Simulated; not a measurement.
**Axial (c/a) deformation path in KYS₂**

Method: DFT PBEsol, scalar-relativistic, plane waves, PAW. The runs took a 420 eV cutoff, a Γ-centred 9×9×9 mesh and Gaussian smearing (0.05 eV). No spin polarisation. Energies are free energies at this smearing, counted from the undisturbed cell; pressure is positive in compression.

Reference structure (as given, not relaxed at this level; it stands at -1.1 GPa):

```xyz
4
Lattice="2.0108 1.1609 7.2947 -2.0108 1.1609 7.2947 0.0000 -2.3219 7.2947" Properties=species:S:1:pos:R:3 pbc="T T T"
K     0.0000    0.0000    0.0000
Y     0.0000    0.0000   10.9420
S     0.0000    0.0000    5.1305
S     0.0000    0.0000   16.7535
```

At fixed volume and fractional coordinates, lengths along (0.000, 0.000, 1.000) are scaled against those across it; ρ is that ratio over its starting value.

```
    ρ  ΔE (meV/atom) pressure (GPa) gap on the mesh (eV)
0.800          124.5            -2.3                  2.07
0.850           70.9            -1.9                  2.19
0.920           20.5            -1.4                  2.36
0.960            5.3            -1.2                  2.32
1.000            0.0            -1.1                  2.23
1.050            7.2            -1.0                  2.10
1.100           29.6            -1.0                  1.93
1.200          117.5            -1.0                  1.52
1.300          259.5            -1.1                  0.90
```

Run times: 9 of the runs behind this (PBEsol single point; inputs of 4 atoms) took 4.5 to 5.8 s of wall time each (median 4.8 s), on one thread (processor not recorded). Launch command: `dft run input.yaml --threads 1 --pin off --max-ram 1228MiB --backend cpu --events-out ev --progress --plain --runs-dir out`. The program was a development build.
